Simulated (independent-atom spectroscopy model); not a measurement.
# Zn₂SnO₄: X-ray fluorescence

Material: Zn₂SnO₄, density 6.389 g/cm³ (from a DFT-relaxed cell). Simulated primary fluorescence of a thick homogeneous sample (Sherman equation, xraylib cascade cross sections); no secondary enhancement or detector response. Only a fixed set of main lines is modelled (Kα, Kβ; from Sc Lℓ, Lη, Lα, Lβ1-4,6,15, Lγ1-3; from Gd Mα and Mβ, which are rough), and Siegbahn partners within 80 eV are merged at their weighted mean. Lines under 1 keV or 0.3 % are left out.

Conditions: 17.479 keV photons, incidence 60°, take-off 40° from the surface.

```
energy (keV)  assignment  relative intensity  depth (μm)
       3.443    Sn Lα1,2                0.94         2.2
       3.663      Sn Lβ1                0.52         2.5
       3.734    Sn Lβ3,4                0.45         2.7
       8.631    Zn Kα1,2               100.0         8.1
       9.572    Zn Kβ1,3                16.9          10
```

The depth is the 1/e sampling depth of each line in this geometry.

No peak is listed for O: its lines are not excited, lie outside the range or fall under the cut.
